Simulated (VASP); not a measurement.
Write the native input for VASP 6.6.1 that does the following.

```yaml
Task: single point
Functional: PBE
Potentials_or_basis: VASP PAW PBE potentials, release 64 (Ti_sv, Ni)
Cutoff: 520 eV
k_mesh: 14 × 14 × 14
Occupations: gaussian, width 0.1 eV
Spin: no spin polarisation
Dipole_correction: no
Further_INCAR_settings: ALGO = Normal; EDIFF = 1e-06; NBANDS = 18
```

The structure of TiNi lies in POSCAR:

```
TiNi
1.0
    2.9880661300      0.0000000000      0.0000000000
    0.0000000000      2.9880661300      0.0000000000
    0.0000000000      0.0000000000      2.9880661300
Ti Ni
1 1
Direct
    0.5000000000      0.5000000000      0.5000000000
    0.0000000000      0.0000000000      0.0000000000
```

The cell comes from a database or a generator and needn't be the stable form of this composition.

The cell isn't the ideal one: the database's cell and atoms.

The input as run:

INCAR

```
  PREC = Accurate
  ENCUT = 520
  EDIFF = 1E-6
  ISMEAR = 0
  SIGMA = 0.1
  LREAL = False
  LASPH = True
  NELM = 100
  ALGO = Normal
  ISIF = 2
  LWAVE = False
  LCHARG = True
  GGA = PE
  LELF = True
  LVHAR = True
  NBANDS = 18
```

KPOINTS

```
regular mesh
0
Gamma
  14 14 14
```

Potentials or basis: VASP PAW PBE potentials, release 64 (Ti_sv, Ni).

Command:

```bash
$ cat potpaw_PBE.64/Ti_sv/POTCAR potpaw_PBE.64/Ni/POTCAR > POTCAR
$ mpirun -np 1 vasp_std > vasp.out
```

Results of the run:

- Pressure: 3.7 GPa
- Band gap on the k mesh: none (metal or under the smearing width)

It took 28 s on 1 thread of Intel(R) Xeon(R) Platinum 8488C (Sapphire Rapids) (shared host), peak memory 0.18 GiB.
